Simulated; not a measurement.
# Property card for CuAgO2

Method: DFT r2SCAN, scalar-relativistic, plane waves, PAW.

Cutoff 500 eV; k points 16×16×8 on the computed 4-atom cell (Γ-centred); Gaussian smearing, width 0.10 eV; no spin polarisation.

The structure is relaxed at this level of theory with its symmetry kept. Whether it is the stable form of this composition wasn't checked.

```xyz
4
Lattice="3.1008 -1.3905 -0.0270 3.1008 1.3905 -0.0270 -1.9007 0.0000 5.5880" Properties=species:S:1:pos:R:3 pbc="T T T"
Cu    2.1504    0.0000    2.7671
Ag    0.0000    0.0000    0.0000
O    -0.5150    0.0000    3.9372
O     4.8159    0.0000    1.5969
```

* Space group: C2/m (No. 12)
* Volume per atom: 81.1 bohr³
* Formation energy from the elements' standard states (uncorrected): -0.483 eV/atom
* Generalised Kohn–Sham band gap: none (metal)
* Density of states at the Fermi level: 0.17 states/eV per cell (so small that it hangs on the mesh: a semimetal, or crossings between mesh points)
* Löwdin character within 0.5 eV of the Fermi level: O 2p 47 %, Cu 3d 28 %, Ag 4d 19 %
* Bader charges (e): Cu (1 in the cell) 1.25, Ag (1 in the cell) 0.70, O (2 in the cell) -0.98

A ferromagnetic start lost its moments in a first run, so spin was left out; other magnetic orders weren't tried.

Cost: 1 run of about 5.7 core-minutes, on Arm Neoverse V1 (shared hosts).